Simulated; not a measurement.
Runs of the program on NaCl. Symmetry: Fm-3m, No. 225, cubic system. Conventional cell: a = 5.588 Å, b = 5.588 Å, c = 5.588 Å, α = 90.00°, β = 90.00°, γ = 90.00°. Cl (site symmetry m-3m) is surrounded by 6 Na at 2.79 Å. Around Na (site symmetry m-3m) lie 6 Cl at 2.79 Å. The cell is a database's computed one.

```csv
task,level,potentials or basis,cell,k mesh,cutoff (eV),smearing,basis error allowed,gap on the mesh (eV),pressure (GPa),relaxed volume (Å³/atom)
band structure,BLYP,"all-electron LAPW, scalar-relativistic",as given,8 × 8 × 8,169,fermi-dirac 0.05 eV,0.001 eV/atom,5.25,(b),-
relaxation of cell and atoms,revPBE,"all-electron LAPW, scalar-relativistic",relaxed,8 × 8 × 8,-,fermi-dirac 0.05 eV,0.001 eV/atom,5.04,0.0,24.73
elastic constants,LDA,"all-electron LAPW, scalar-relativistic",as given,6 × 6 × 6,180,fermi-dirac 0.05 eV,0.001 eV/atom,(a),-1.8,-
Born charges and dielectric tensor,PBEsol,all-electron PAW datasets made for the crystal,as given,8 × 8 × 8,200,fixed,-,5.04,-,-
relaxation of cell and atoms,RPBE+D3(BJ),"all-electron LAPW, scalar-relativistic",relaxed,8 × 8 × 8,-,fermi-dirac 0.05 eV,0.001 eV/atom,6.46,0.0,17.84
```

Alike in all rows: no spin polarisation.

Question: Fill in the values left out.

Answer: (a) 4.80; (b) 2.5.

Caveats: the program warned that the printed levels may be off, so bands, gaps and densities of states are rough (some runs); the volume moved by over 15 % (some runs).

A k mesh can miss the band edges.

The runs don't all hold the same shells in valence.

Runs at the PBE level aren't shown here.

Cost: 5 timed runs behind this (inputs of 2 atoms) needed 5.9 to 16 s of wall time each (median 12 s), on one thread of Arm Neoverse V1. Of these: BLYP band structure, 5.9 s; revPBE cell relaxation, 10 s; RPBE+D3(BJ) cell relaxation, 12 s; LDA elastic-constant run, 16 s. The times give a sense of scale, and aren't a controlled comparison. The hosts were shared with other jobs. The program was a development build.
